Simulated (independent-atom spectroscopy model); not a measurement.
## Simulated characterisation of Ba₃MgNb₂O₉

Density 6.214 g/cm³ (from a cell in the Crystallography Open Database); formula mass 766 g/mol; mass fractions Ba 53.8 %, Mg 3.2 %, Nb 24.3 %, O 18.8 %.

**Electron-excited X-ray lines.** Line intensities are computed for a thin foil, without absorption or detector efficiency. Only a fixed set of main lines is modelled (Kα, Kβ; from Sc Lℓ, Lη, Lα, Lβ1-4,6,15, Lγ1-3; from Gd Mα and Mβ, which are rough), and Siegbahn partners within 80 eV are merged at their weighted mean. Lines under 0.5 % are left out.

Conditions: 80 keV beam, spectrum up to 10 keV.

```
energy (keV)  assignment  relative intensity
       0.525     O Kα1,2               100.0
       1.254    Mg Kα1,2                16.1
       1.902       Nb Lℓ                 1.7
       2.166    Nb Lα1,2                43.8
       2.257      Nb Lβ1                15.7
       2.329    Nb Lβ3,4                 3.5
       2.367   Nb Lβ2,15                 1.1
       2.664    Nb Lγ2,3                0.53
       3.954       Ba Lℓ                 2.0
       4.331       Ba Lη                0.63
       4.465    Ba Lα1,2                51.7
       4.827      Ba Lβ1                22.8
       4.897    Ba Lβ3,4                 8.9
       5.157   Ba Lβ2,15                 8.2
       5.531      Ba Lγ1                 3.7
       5.804    Ba Lγ2,3                 2.0
```

**Photon attenuation.** Mixture-rule values, computed from tabulated elemental coefficients (Elam et al. 2002): photoabsorption, coherent and incoherent scattering.

```
hν (keV)  μ/ρ (cm²/g)  half-value layer (mm)  photo (%)  coherent (%)  incoherent (%)
    2.19         1323               0.000843       99.6           0.4             0.0
    3.28        790.3                0.00141       99.4           0.6             0.0
       5        268.3                0.00416       98.6           1.4             0.0
      15        41.16                 0.0271       96.4           3.4             0.2
      20        34.74                 0.0321       96.8           2.9             0.3
   59.54        5.715                  0.195       94.4           3.5             2.1
    89.8        1.936                  0.576       88.8           5.1             6.2
   140.5       0.6370                   1.75       75.5           7.0            17.5
     200       0.3016                   3.70       58.2           7.7            34.1
     300       0.1581                   7.06       35.7           6.9            57.4
```

**Photoelectron survey.** Simulated survey. Each area is atoms × Dirac-Hartree-Slater cross section × dipole angular factor (unpolarised light) × TPP-2M mean free path, with flat transmission and tabulated elemental binding energies, so there are no chemical shifts. The TPP-2M gap parameter is set to 0, which shortens the paths if the solid is an insulator. At this photon energy non-dipole terms are ignored and TPP-2M is extrapolated. Listed are full shells bound by more than 14 eV, with kinetic energy above 150 eV and area above 1 % of the strongest (a doublet is listed only if both partners pass the cuts on binding and kinetic energy, and then whole if its stronger partner passes 1 %); Auger lines and the 2s levels of N, O and F are left out, and shallow levels are bands in real solids.

Conditions: photon energy 5414.7 eV, 54.7° between source and analyser.

| binding energy (eV) | assignment | relative intensity |
| --- | --- | --- |
| 14.8 | Ba 5p3/2 | 3.4 |
| 17.0 | Ba 5p1/2 | 1.9 |
| 30.3 | Ba 5s | 2.5 |
| 30.8 | Nb 4p3/2 | 3.0 |
| 32.6 | Nb 4p1/2 | 1.7 |
| 56.4 | Nb 4s | 2.9 |
| 89.9 | Ba 4d5/2 | 10.5 |
| 92.6 | Ba 4d3/2 | 7.6 |
| 178.6 | Ba 4p3/2 | 23.0 |
| 192.0 | Ba 4p1/2 | 12.8 |
| 202.3 | Nb 3d5/2 | 4.7 |
| 205.0 | Nb 3d3/2 | 3.3 |
| 253.5 | Ba 4s | 13.5 |
| 360.6 | Nb 3p3/2 | 20.9 |
| 376.1 | Nb 3p1/2 | 11.5 |
| 466.6 | Nb 3s | 16.0 |
| 532.0 | O 1s | 24.7 |
| 780.5 | Ba 3d5/2 | 53.8 |
| 795.7 | Ba 3d3/2 | 38.6 |
| 1063.0 | Ba 3p3/2 | 97.2 |
| 1137.0 | Ba 3p1/2 | 53.1 |
| 1293.0 | Ba 3s | 47.9 |
| 1303.0 | Mg 1s | 12.1 |
| 2371.0 | Nb 2p3/2 | 100.0 |
| 2465.0 | Nb 2p1/2 | 53.9 |
| 2698.0 | Nb 2s | 53.0 |

**Electron mean free paths.** Computed with TPP-2M (inelastic) and free-atom Dirac partial waves (elastic, transport); the effective attenuation length for overlayers is L = λ(1 − 0.738 ω) with albedo ω = λ/(λ + λ_tr). The TPP-2M gap parameter is set to 0, which shortens the paths if the solid is an insulator. Both formulas are extrapolated above 2 keV.

TPP-2M valence count per formula unit: 72; free-electron plasmon energy 22.0 eV.

| energy (eV) | inelastic λ (nm) | elastic (nm) | transport (nm) | albedo | attenuation length (nm) |
| --- | --- | --- | --- | --- | --- |
| 200 | 0.645 | 0.361 | 1.21 | 0.348 | 0.479 |
| 262 | 0.749 | 0.417 | 1.50 | 0.333 | 0.565 |
| 500 | 1.13 | 0.589 | 2.70 | 0.296 | 0.886 |
| 1000 | 1.87 | 0.874 | 5.88 | 0.242 | 1.54 |
| 1100 | 2.01 | 0.926 | 6.63 | 0.233 | 1.67 |
| 1200 | 2.15 | 0.976 | 7.40 | 0.225 | 1.79 |
| 2000 | 3.21 | 1.33 | 14.4 | 0.183 | 2.78 |
| 3000 | 4.44 | 1.73 | 25.2 | 0.150 | 3.95 |
